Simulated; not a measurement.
**LiPd: frozen-core PAW against all-electron methods**

```
CELL_PARAMETERS angstrom
2.77623 0.00000 0.00000
-1.38811 2.40428 0.00000
0.00000 0.00000 4.10622
ATOMIC_POSITIONS crystal
Li 0.00000 0.00000 0.00000
Pd 0.33333 0.66667 0.50000
```

Atom numbers follow the list: Li1, Pd2.

Structure from Materials Project entry mp-2744 (possibly hypothetical), not relaxed further.

Spin polarisation is left out, and whether a magnetic state lies lower isn't shown here.

Methods: DFT, PBE, PAW with the program's default frozen-core files, fully relativistic files with spin-orbit coupling; DFT, PBE, all-electron LAPW, Dirac equation with spin-orbit coupling.

For PAW: a Γ-centred 15×15×9 k mesh, Fermi–Dirac smearing of 0.05 eV, cutoff 420 eV, no spin polarisation. LAPW targets a basis error of 1 meV/atom. The runs share mesh, smearing and spin set-up. Plane-wave (PAW) pressures include the program's estimate of the Pulay term.

Stress and pressure are positive in compression.

Levels count from the Fermi level.

```
                      quantity     PAW    LAPW
                pressure (GPa)    2.43    2.39
               stress xx (GPa)       ?       ?
               stress zz (GPa)    2.57    2.56
highest filled level at A (eV)  -1.044  -1.043
  lowest empty level at A (eV)  13.468  13.471
highest filled level at M (eV)  -0.053  -0.053
  lowest empty level at M (eV)   0.757   0.756
highest filled level at Γ (eV)  -0.988  -0.987
  lowest empty level at Γ (eV)   1.343   1.343
```

Question: Fill in "LAPW" for the row "stress xx (GPa)".

Answer: 2.30.

Question: Give the missing entry: row "stress xx (GPa)", column "PAW".

Answer: 2.35.

Timing: of two timed runs behind this (inputs of 2 atoms), the shorter took 35 s of wall time and the longer 3.7 min, on one thread (processor not recorded). The program was a development build.
